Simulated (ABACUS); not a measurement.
**TePb: equation of state with HCTH407**

Crystal: TePb.

```
CELL_PARAMETERS angstrom
0.00000 3.23100 3.23100
3.23100 0.00000 3.23100
3.23100 3.23100 0.00000
ATOMIC_POSITIONS crystal
Pb 0.00000 0.00000 0.00000
Te 0.50000 0.50000 0.50000
```

```
Program                                       : ABACUS 3.10.1
Task                                          : equation of state
Functional                                    : HCTH407
Potentials or basis                           : PseudoDojo NC SR 0.4.1 PBE standard
Cutoff                                        : 1129 eV
Density cutoff                                : 4517 eV
Basis                                         : plane waves
k mesh                                        : 6 × 6 × 6
Occupations                                   : fermi-dirac, width 0.05 eV
Spin                                          : no spin polarisation
Radial cutoff of the potentials (pseudo_rcut) : 10 bohr
SCF threshold on the density                  : 1e-08
Max SCF steps                                 : 100
Eigensolver                                   : dav
Mixing                                        : broyden
Mixing share                                  : 0.7
Symmetry key                                  : 1
Bands                                         : 19
```

```yaml
Equilibrium_volume: "38.21 Å³/atom (rough: see the caveat)"
Bulk_modulus: 28 GPa (rough)
```

Energy against volume, from the lowest point:
```csv
volume (Å³/atom),energy (meV/atom)
31.706,123.03
33.055,64.85
34.404,24.98
35.753,0.00
```

All runs of the series together: 33 s on 4 threads of Intel(R) Xeon(R) Platinum 8488C (Sapphire Rapids) (shared host).

Caveat: the minimum lies near or beyond the end of the volumes run; the potentials were made for another functional, which shifts forces and pressure. Spin-orbit coupling is left out, which matters for the levels of Pb, Te.
